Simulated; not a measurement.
**AlGaP2: strain energy, fitted**

AlGaP2, P-4m2, a = 3.896 Å, c = 5.502 Å. The structure is a Materials Project entry; whether it is the stable form wasn't checked. The program: PBE, PAW, 420 eV, Γ-centred 8×8×6 mesh on 4 atoms, Gaussian smearing 0.02 eV; no spin polarisation. Series: biaxial strain in the a-b plane, c and atoms relaxed; x is the strain in per cent. y is the free energy over the unstrained cell, V0 = 20.879 Å³/atom.

```tsv
x (%)	y (meV/atom)
-4.5	37.95
-3.0	16.39
-1.5	?
0.0	0.00
1.5	3.67
3.0	14.32
4.5	31.29
```

Problem. Fit y = c2 x² + c3 x³ to the other rows, turn c2 into a modulus, and predict the missing energy.

Solution. Least squares on the rows shown. y = 1.7089 x² − 0.036697 x³. In eV per unit strain² c2 is 17.09; M is the biaxial modulus (E = M V0 ε²): 17.09 × 160.2 / (20.879) = 131 GPa. At x = -1.5 the fit asked for gives 3.97 meV/atom. The run gave 3.99 meV/atom, so the fit is 0.02 meV/atom too low, within the rms miss on the fitted rows (0.04 meV/atom).

Run times: 14 of the runs behind this (inputs of 4 atoms) took 2.9 to 50 s of wall time each (median 20 s), on one thread of AMD EPYC 9R45 (Zen 5) or Intel Xeon Platinum 8488C (Sapphire Rapids). The hosts were shared, and the program was a development build.
